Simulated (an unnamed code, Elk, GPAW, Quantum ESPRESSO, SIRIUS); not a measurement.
# Fitting the PBEsol energy curve of Pb

```xyz
1
Lattice="-1.9797 1.9797 1.9797 1.9797 -1.9797 1.9797 1.9797 1.9797 -1.9797" Properties=species:S:1:pos:R:3 pbc="T T T"
Pb    0.0000    0.0000    0.0000
```

This isn't the form of Pb at room conditions, which is fcc.

The cell was scaled at fixed shape and fractions and run with Elk, all-electron APW+lo, large basis; PBEsol, k mesh 9 × 9 × 9 on the cell of 1 atom, fermi-dirac occupations of 0.05 eV, no spin polarisation, no spin-orbit coupling. Energies are those that the program minimises, any entropy of the smearing included. For a metal such a mesh isn't converged to the digits shown.

| V (Å³/atom) | energy over the lowest row (meV/atom) |
| --- | --- |
| 29.1715 | 1.38 |
| 29.7922 | 0.00 |
| 30.4129 | 2.58 |
| 31.0336 | 8.41 |
| 31.6542 | 17.15 |
| 32.2749 | ? |
| 32.8956 | 41.89 |

Question: Fit the third-order Birch-Murnaghan form, give V0, B0 and B′, and predict the energy left open.

Answer: With y = (V0/V)^(2/3), E = E0 + (9 V0 B0/16) [(y - 1)³ B′ + (y - 1)² (6 - 4y)]. Least squares through the rows shown give V0 = 29.6839 Å³/atom, E0 = -0.03 meV, B0 = 48.61 GPa (1 eV/Å³ = 160.218 GPa) and B′ = 5.69, with a largest miss of 0.04 meV. At V = 32.2749 the form with these constants gives 28.43 meV; the run gave 28.45 meV an atom. Other set-ups at this level, from all their volumes (Å³/atom, GPa): GPAW, PAW data sets generated for this functional: V0 29.475, B0 49.72; the unnamed code, all-electron LAPW, scalar-relativistic: V0 29.653, B0 48.9; Quantum ESPRESSO, GBRV 1.5 PBEsol: V0 29.574, B0 49.12; SIRIUS, PseudoDojo 0.4.1 PBEsol standard (scalar relativistic): V0 29.677, B0 49.

Wall times: PBEsol equation of state in the unnamed code, 22 s on one thread. Each time covers all that its run computed. The hosts were shared, and the unnamed code was a development build. Quantum ESPRESSO was version 7.5.
